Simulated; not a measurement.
# BiF5: the band gap up the ladder of functionals

An exercise on one series of results from a longer session: the logs are not shown, and one member is left open.

Program: an electronic-structure code. PAW datasets, plane waves. The values are computed, spin-unpolarised, and not measurements.

**The cell**

The cell was relaxed beforehand with r2SCAN+rVV10.

The symmetry is I4/m (No. 87, tetragonal); a = 6.287 Å, c = 4.259 Å in the conventional setting, 14.03 Å³ an atom. Around Bi lie 6 F at 1.97–2.13 Å; around F lie 1 Bi at 1.97 Å; around F lie 2 Bi at 2.13 Å.

The structure in full:

```
Bi F
1.0
    -3.14367    3.14367    2.12971
     3.14367   -3.14367    2.12971
     3.14367    3.14367   -2.12971
Bi F
1 5
Cartesian
  0.0000 0.0000 0.0000
  1.8580 0.6413 0.0000
  2.5024 -1.2857 2.1297
  1.2857 2.5024 2.1297
  0.6413 4.4294 0.0000
  0.0000 0.0000 2.1297
```

The first run:

Contents of input.yaml:

```yaml
crystal:
  lattice:
    - [-3.1436701618, 3.1436701618, 2.1297113967]
    - [3.1436701618, -3.1436701618, 2.1297113967]
    - [3.1436701618, 3.1436701618, -2.1297113967]
  atoms:
    - { symbol: Bi, position: [0.0, 0.0, 0.0] }
    - { symbol: F, position: [0.101994139, 0.2955120542, 0.3975061932] }
    - { symbol: F, position: [0.2955120542, 0.898005861, 0.1935179152] }
    - { symbol: F, position: [0.898005861, 0.7044879458, 0.6024938068] }
    - { symbol: F, position: [0.7044879458, 0.101994139, 0.8064820848] }
    - { symbol: F, position: [0.5, 0.5, 0.0] }
kpoints:
  mp_grid: { grid: [8, 8, 8] }
  band_path:
    path:
      - [[0.0, 0.0, 0.0], [-0.5, 0.5, 1.388005910862e-17], [-0.5, 0.5, 0.5], [0.0, 0.0, 0.0], [-0.3647380785078, -0.3647380785078, 0.3647380785078]]
      - [[-0.6352619214922, 0.3647380785078, 0.6352619214922], [-0.5, 0.5, 0.5]]
      - [[-0.5, 0.5, 1.388005910862e-17], [-0.75, 0.25, 0.25], [-0.5, -1.174484979083e-17, 0.5], [0.0, 0.0, 0.0]]
    npoints: 10
hamiltonian:
  xc: pbe
scf:
  occupations: { method: fermi_dirac, width: 0.02 }
  n_extra_bands: 5
output:
  forces: true
  stress: true
  eigenvalues: true
  write_density: true
  write_potential: true
  elf: true
  volumetric_format: npy
```

On the command line:

```console
> dft run input.yaml --threads 2 --pin off --max-ram 20275MiB --backend cpu --events-out ev --progress --plain --runs-dir out
```

Among the steps run: Band structure with PBE; Single point with r2SCAN; Single point with HSE06; PBE+SOC; PBE0 at the same geometry; LDA; Single point with DDH-PBE0; Single point with Hartree-Fock.

One of the session's tables, all rows but one given; the rest of the session is left out.

| level | gap (eV) |
| --- | --- |
| PBE | 2.23 |
| r2SCAN | 2.76 |
| HSE06 | 4.11 |
| PBE+SOC | 2.27 |
| PBE0 | ? |
| LDA | 2.08 |
| DDH-PBE0 | 6.04 |
| Hartree-Fock | 12.77 |

Estimate the missing values for PBE0.

The run gave: gap (eV): 4.88. In the column «gap (eV)» it lies between HSE06 (4.11) and DDH-PBE0 (6.04).

Meshes: PBE 8×8×8, r2SCAN 8×8×8, HSE06 4×4×4, PBE+SOC 8×8×8, PBE0 4×4×4, LDA 8×8×8, DDH-PBE0 4×4×4, Hartree-Fock 4×4×4

PBE reaches 54 % of the HSE06 value, and r2SCAN 67 %. PBE0 lies 0.77 eV above HSE06, which differs from it by screening the long-range exchange.

Caveats from the session: Warnings in the runs' records: stress exchange threshold loose, stress scf threshold loose.

Run times: 8 timed runs behind this (inputs of 6 atoms) took 5 to 52 s of wall time each (median 16 s), on 2 threads of AMD EPYC 7R13 (Zen 3), plus one NVIDIA H100 GPU for 5 of the runs. Among them: LDA single point, 5 s on 2 threads; PBE band structure, 6.1 s on 2 threads; r2SCAN single point, 11 s on 2 threads; PBE0 single point, 21 s on one NVIDIA H100 GPU, with 2 threads; HSE06 single point, 23 s on one NVIDIA H100 GPU, with 2 threads. Each time covers all that its run computed. The hosts were shared, so the times are rough. The program was a development build.
